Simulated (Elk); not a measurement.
Na2S: levels along high-symmetry lines

```
Na S
1.0
     0.00000    3.24915    3.24915
     3.24915    0.00000    3.24915
     3.24915    3.24915    0.00000
Na S
2 1
Direct
  0.25000 0.25000 0.25000
  0.75000 0.75000 0.75000
  0.00000 0.00000 0.00000
```

Atom numbers follow the list: Na1, Na2, S3.

The cell is the one relaxed in the Materials Project (mp-648), not relaxed further here; entries there can be hypothetical.

Level of theory: Elk 11.2.3 with local patches, DFT, TB-mBJ exchange potential with LDA correlation, all-electron APW+lo, Dirac cores, scalar-relativistic bands.

The runs use a Γ-centred 7×7×7 k mesh, Fermi–Dirac smearing of 0.0136 eV, R·Kmax = 8 on the mean sphere radius, lmax = 10, no spin polarisation; Elk's stock basis has no local orbital for empty d or f shells, so empty levels can lie too high; no run of a second program bears this one out, and levels, gaps and moments can depend on Elk's basis and start.

Points in fractions of the reciprocal vectors of this cell: Γ (0, 0, 0), X (0.5, 0, 0.5), U (0.625, 0.25, 0.625), K (0.375, 0.375, 0.75), L (0.5, 0.5, 0.5), W (0.5, 0.25, 0.75). The path joins them by straight lines in the order Γ–X–U–K–Γ–L–W–X; legs that retrace an earlier one aren't tabulated. Energies are in eV from the top of the valence band.

(1) Metal or insulator at this level of theory?

(2) Tabulate bands 10 to 15, counted from the lowest band of the run, along the path.

(3) What is the character of the state at the top of the valence band on the path?

(4) What is the character of the state at the bottom of the conduction band on the path?

## Answers

(1) An insulator or semiconductor: gap 4.84 eV, direct at Γ.

(2) 
```
k (1/Å)  point  band 10  band 11  band 12  band 13  band 14  band 15
   0.00      Γ     0.00     0.00     0.00     4.84     9.30     9.30
   0.19           -0.15    -0.04    -0.04     5.15     9.12     9.45
   0.39           -0.47    -0.13    -0.13     5.82     8.71     8.96
   0.58           -0.79    -0.23    -0.23     6.14     8.28     8.93
   0.77           -1.00    -0.31    -0.31     5.89     7.97     9.95
   0.97      X    -1.07    -0.34    -0.34     5.73     7.86    10.75
   1.08           -1.05    -0.39    -0.33     5.82     7.93    10.59
   1.19           -0.99    -0.51    -0.31     6.04     8.12    10.24
   1.31      U    -0.89    -0.66    -0.26     6.37     8.29     9.84
   1.46           -0.85    -0.67    -0.28     6.57     8.37     9.44
   1.60           -0.84    -0.65    -0.32     6.72     8.42     9.13
   1.75           -0.85    -0.67    -0.28     6.57     8.37     9.44
   1.90      K    -0.89    -0.66    -0.26     6.37     8.29     9.84
   2.11           -0.86    -0.65    -0.17     7.08     7.97     9.24
   2.31           -0.84    -0.39    -0.08     6.91     8.12     8.93
   2.52           -0.57    -0.17    -0.02     5.98     8.94     8.97
   2.72           -0.19    -0.04     0.00     5.18     9.16     9.39
   2.93      Γ     0.00     0.00     0.00     4.84     9.30     9.30
   3.09           -0.14    -0.01    -0.01     5.07     9.21     9.37
   3.26           -0.48    -0.04    -0.04     5.64     8.99     9.32
   3.43           -0.84    -0.07    -0.07     6.29     8.75     9.00
   3.60           -1.09    -0.09    -0.09     6.78     8.56     8.75
   3.76      L    -1.19    -0.10    -0.10     6.96     8.48     8.66
   3.93           -1.14    -0.21    -0.13     7.19     7.82     8.84
   4.11           -1.01    -0.44    -0.20     7.16     7.76     9.26
   4.28           -0.84    -0.65    -0.32     6.72     8.42     9.13
   4.45      W    -0.73    -0.73    -0.40     6.57     9.06     9.06
   4.61           -0.91    -0.55    -0.39     6.30     8.43     9.70
   4.77           -1.03    -0.40    -0.36     5.90     8.01    10.45
   4.93      X    -1.07    -0.34    -0.34     5.73     7.86    10.75
```

(3) S p 60 % inside the spheres, with 39 % between them (or in higher l).

(4) Na s 13 %, S s 13 % inside the spheres, with 73 % between them (or in higher l).

Timing: the Elk run behind this (3 atoms in its input) took 3.4 min of wall time on one thread (processor not recorded).
